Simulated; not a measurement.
**Bands of Eu**

```yaml
crystal:
  lattice:
    - [1.99707, -3.47971, 0.00000]
    - [1.99707, 3.47971, 0.00000]
    - [0.00000, 0.00000, 6.34073]
  atoms:
    - { symbol: Eu, position: [0.83687, 0.16313, 0.75000] }
    - { symbol: Eu, position: [0.16313, 0.83687, 0.25000] }
```

Atom numbers follow the list: Eu1, Eu2.

The cell is the one relaxed in the Materials Project (mp-21462), not relaxed further here; entries there can be hypothetical.

Semilocal functionals without a Hubbard term describe localised f shells poorly; where the shell is localised, the real material differs.

The magnetic state is the one reached from the start moments; no search over orders was made, so it needn't be the ground state.

Spin–orbit coupling is left out, though it moves levels of the heavy atoms by tenths of an eV or more.

All numbers below come from DFT, r2SCAN, all-electron LAPW, scalar-relativistic.

Numerical set-up: a Γ-centred 12×12×7 k mesh, Fermi–Dirac smearing of 0.05 eV, basis error target 0.5 meV/atom, spin-polarised from start moments Eu1 7, Eu2 7 μB, ending with a cell moment of 16.36 μB.

Points in fractions of the reciprocal vectors of this cell: Γ (0, 0, 0), Y (-0.5, 0.5, 0), C0 (-0.332, 0.668, 0), Σ0 (0.332, 0.332, 0), Z (0, 0, 0.5), A0 (0.332, 0.332, 0.5), E0 (-0.332, 0.668, 0.5), T (-0.5, 0.5, 0.5). The path joins them by straight lines in the order Γ–Y–C0–Σ0–Γ–Z–A0–E0–T; legs that retrace an earlier one aren't tabulated. Energies are in eV from the Fermi level.

(1) Metal or insulator at this level of theory?

(2) Tabulate bands 32 to 38 of the spin-up channel, counted from the lowest band of the run, along the path.

## Answers

(1) No gap opens: metallic or semimetallic.

(2) 
```
k (1/Å)  point  band 32  band 33  band 34  band 35  band 36  band 37  band 38
   0.00      Γ    -0.54    -0.50    -0.49     0.19     1.74     1.84     2.08
   0.23           -0.52    -0.51    -0.50     0.04     1.18     2.03     2.14
   0.45           -0.50    -0.48    -0.47    -0.25     0.40     1.51     1.77
   0.68           -0.48    -0.44    -0.42    -0.41    -0.15     1.24     1.58
   0.90      Y    -0.47    -0.45    -0.45    -0.40    -0.34     1.05     1.61
   1.03           -0.47    -0.45    -0.45    -0.39    -0.36     1.04     1.51
   1.17           -0.47    -0.44    -0.44    -0.40    -0.37     1.00     1.29
   1.30           -0.45    -0.44    -0.44    -0.43    -0.33     0.96     1.09
   1.43     C0    -0.44    -0.44    -0.44    -0.44    -0.32     0.93     1.03
   1.69           -0.47    -0.44    -0.44    -0.39    -0.39     1.13     1.24
   1.95           -0.47    -0.45    -0.45    -0.41    -0.33     1.21     1.55
   2.21           -0.47    -0.44    -0.44    -0.39    -0.39     1.13     1.24
   2.47     Σ0    -0.44    -0.44    -0.44    -0.44    -0.32     0.93     1.03
   2.73           -0.46    -0.44    -0.39    -0.39    -0.30     1.05     1.41
   2.99           -0.50    -0.49    -0.41    -0.32     0.22     1.37     1.58
   3.26           -0.53    -0.52    -0.51    -0.01     1.12     1.93     2.20
   3.52      Γ    -0.54    -0.50    -0.49     0.19     1.74     1.84     2.08
   3.64           -0.51    -0.49    -0.49     0.21     1.70     1.79     1.98
   3.76           -0.49    -0.49    -0.49     0.33     1.63     1.69     1.70
   3.89           -0.49    -0.49    -0.49     0.56     1.29     1.63     1.68
   4.01      Z    -0.49    -0.49    -0.49     0.89     0.89     1.72     1.72
   4.27           -0.50    -0.49    -0.49     0.72     0.72     1.49     1.49
   4.54           -0.49    -0.47    -0.47     0.31     0.31     1.11     1.11
   4.80           -0.46    -0.44    -0.44     0.02     0.02     0.61     0.61
   5.06     A0    -0.44    -0.28    -0.28    -0.13    -0.13     0.06     0.06
   5.32           -0.46    -0.44    -0.44    -0.02    -0.02     0.58     0.58
   5.58           -0.48    -0.44    -0.44    -0.10    -0.10     1.08     1.08
   5.84           -0.46    -0.44    -0.44    -0.02    -0.02     0.58     0.58
   6.10     E0    -0.44    -0.28    -0.28    -0.13    -0.13     0.06     0.06
   6.23           -0.45    -0.39    -0.39     0.00     0.00     0.21     0.21
   6.36           -0.46    -0.44    -0.44     0.01     0.01     0.55     0.55
   6.49           -0.48    -0.45    -0.45    -0.03    -0.03     0.87     0.87
   6.63      T    -0.48    -0.45    -0.45    -0.06    -0.06     1.00     1.00
```

Cost: the run behind this (2 atoms in its input) needed 3.6 min of wall time on one thread (processor not recorded). Command: `dft run input.yaml --threads 1 --pin off --max-ram 3072MiB --backend cpu --events-out ev --progress --plain --runs-dir out`. The program was a development build.
